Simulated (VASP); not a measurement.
LiO:

```
Li O
1.0
     3.10263    0.00000    0.00000
    -1.55132    2.68696    0.00000
     0.00000    0.00000    7.56993
Li O
4 4
Direct
  0.00000 0.00000 0.00000
  0.00000 0.00000 0.50000
  0.33333 0.66667 0.25000
  0.66667 0.33333 0.75000
  0.33333 0.66667 0.64857
  0.66667 0.33333 0.14857
  0.66667 0.33333 0.35143
  0.33333 0.66667 0.85143
```

The cell comes from a database or a generator and needn't be the stable form of this composition.

* Program: VASP 6.6.1
* Task: relaxation of cell and atoms
* Functional: PBE
* Potentials or basis: VASP PAW PBE potentials, release 64 (Li_sv, O)
* Cutoff: 600 eV
* k mesh: 6 × 6 × 2
* Occupations: gaussian, width 0.1 eV
* Spin: no spin polarisation

At the start: pressure 4.2 GPa; volume 7.89 Å³/atom.

**Question.** Where does the relaxation end?

**Answer.** Over 4 steps the energy falls by 4.7 meV/atom and the volume is 8.28 Å³/atom (+4.9 %); space group P6_3/mmc (No. 194, to 0.05 Å).

Step by step:
| step | energy change (eV) | largest force (eV/Å) | pressure (GPa) | volume (Å³) |
| --- | --- | --- | --- | --- |
| 1 | 0.0000 | 0.1877 | 4.24 | 63.11 |
| 2 | -0.0240 | 0.3880 | 0.53 | 65.04 |
| 3 | -0.0245 | 0.3214 | 0.97 | 64.79 |
| 4 | -0.0376 | 0.0138 | -0.01 | 66.20 |

Final structure:
```yaml
crystal:
  lattice:
    - [3.15987, 0.00000, 0.00000]
    - [-1.57994, 2.73653, 0.00000]
    - [0.00000, 0.00000, 7.65611]
  atoms:
    - { symbol: Li, position: [0.00000, 0.00000, 0.00000] }
    - { symbol: Li, position: [0.00000, 0.00000, 0.50000] }
    - { symbol: Li, position: [0.33333, 0.66667, 0.25000] }
    - { symbol: Li, position: [0.66667, 0.33333, 0.75000] }
    - { symbol: O, position: [0.33333, 0.66667, 0.64892] }
    - { symbol: O, position: [0.66667, 0.33333, 0.14892] }
    - { symbol: O, position: [0.66667, 0.33333, 0.35108] }
    - { symbol: O, position: [0.33333, 0.66667, 0.85108] }
```

Caveat: the cutoff is under 1.25 times the usual one of these potentials, so pressure, stress and relaxed cells hold a basis-set (Pulay) error.

Timing: the PBE cell relaxation behind this (8 atoms in its input) took 50 s of wall time on one MPI rank of AMD EPYC 9R45 (Zen 5). Command: `mpirun -np 1 vasp_std > vasp.out`. The host was shared with other jobs.
